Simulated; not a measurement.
# NaFeO2: properties at the relaxed cell

One table from this session's results is given with a row withheld; the runs are named, their logs left out.

The COD entry's cell or inner coordinates are ideal or old and differ from later refinements, so a difference from it is no clean test against experiment.

Method: DFT PBE+U, scalar-relativistic, plane waves, PAW.

## The structure to begin with

The structure is trigonal, space group R-3m (No. 166). The conventional cell has a = 3.074 Å, b = 3.074 Å, c = 16.289 Å, α = 90.00°, β = 90.00°, γ = 120.00°. Na (site symmetry -3m) has 6 O at 2.40 Å as nearest neighbours. Fe (site symmetry -3m) is surrounded by 6 O at 2.09 Å. O (site symmetry 3m) has 3 Fe at 2.09 Å and 3 Na at 2.40 Å as nearest neighbours.

Coordinates:

```cif
data_structure
_symmetry_space_group_name_H-M 'P 1'
_symmetry_Int_Tables_number 1
_cell_length_a 5.7124
_cell_length_b 5.7124
_cell_length_c 5.7124
_cell_angle_alpha 31.218
_cell_angle_beta 31.218
_cell_angle_gamma 31.218
_cell_volume 44.44
loop_
_atom_site_label
_atom_site_type_symbol
_atom_site_fract_x
_atom_site_fract_y
_atom_site_fract_z
_atom_site_occupancy
Na1 Na 0.00000 0.00000 0.00000 1
Fe1 Fe 0.50000 0.50000 0.50000 1
O1 O 0.76587 0.76587 0.76587 1
O2 O 0.23413 0.23413 0.23413 1
```

It is the result of an earlier relaxation at this level (volume 11.11 Å³/atom; gap on the mesh: 1.93 eV, site moments up to 4.0 μB).

Set-up of the first run:

input.yaml

```yaml
crystal:
  lattice:
    - [1.5215256842, 0.8784532634, 5.3748260756]
    - [-1.5215256842, 0.8784532634, 5.3748260756]
    - [0.0, -1.7569065268, 5.3748260756]
  atoms:
    - { symbol: Na, position: [0.0, 0.0, 0.0] }
    - { symbol: Fe, position: [0.5, 0.5, 0.5], spin: 4.4 }
    - { symbol: O, position: [0.7658721618, 0.7658721618, 0.7658721618], spin: 0.33 }
    - { symbol: O, position: [0.2341278382, 0.2341278382, 0.2341278382], spin: 0.33 }
basis:
  ecutwfc: 420
kpoints:
  mp_grid: { grid: [12, 12, 12] }
hamiltonian:
  xc: pbe
  hubbard: { sites: [{ species: Fe, l: d, u_eff: 5.3 }] }
scf:
  occupations: { method: gaussian, width: 0.02 }
output:
  forces: true
  stress: true
  eigenvalues: true
  populations: true
magnetization:
  spin_polarized: true
relax:
  adjacent_minimum: "off"
  f_tol: 0.01
  max_steps: 30
  cell: { stress_tol: 0.1, fix: [volume] }
```

Launch:

```bash
> dft run input.yaml --threads 1 --pin off --max-ram 2560MiB --backend cpu --events-out ev --progress --plain --runs-dir out
```

Among the steps run: Volume × 0.97; Point at V/V0 = 1.03; Point at V/V0 = 0.94; The cell scaled to 1.06 of its volume; Point at V/V0 = 0.91; The cell scaled to 1.10 of its volume; Volume × 0.88.

One table of the session follows, with a row left open; its other results are not shown here.

It belongs to the step «Equation of state». 

```
volume (Å³/atom)  energy above the lowest point (meV/atom)  pressure (GPa)  gap on the mesh (eV)  largest moment (μB)
           9.776                                      68.8           18.59                  1.73                 3.96
          10.109                                      36.4           12.73                  1.79                 3.97
          10.443                                      15.3            7.77                  1.85                 3.98
          10.776                                       3.6            3.57                  1.90                 3.99
          11.109                                       0.0            0.01                  1.93                 4.00
          11.442                                       3.2           -3.00                  1.96                 4.01
          11.776                                         ?               ?                     ?                    ?
          12.220                                      31.6           -8.38                  1.99                 4.03
```

Q: Estimate the row for volume (Å³/atom) = 11.776 from the others.

Worked estimate for «energy above the lowest point (meV/atom)». A straight line through the neighbours (11.442, 3.2) and (12.220, 31.6) gives 3.2 + (31.6 − 3.2) × (11.776 − 11.442) / (12.220 − 11.442) = 15.4; a parabola fitted to 3 rows on both sides gives 11.8.

The run gave: energy above the lowest point (meV/atom): 12.2; pressure (GPa): -5.56; gap on the mesh (eV): 1.98; largest moment (μB): 4.02. In «energy above the lowest point (meV/atom)» the line misses by +3.2 and the parabola by -0.4.

To keep in mind: Other magnetic orders or occupations could lie lower; they were not searched in full. Warnings in the runs' records: given moment on shells.

Time and hardware: 7 of the runs behind this (PBE+U fixed-volume relaxation; inputs of 4 atoms) needed 97 s to 3 min of wall time each (median 2.5 min), on one thread (processor not recorded). The program was a development build.
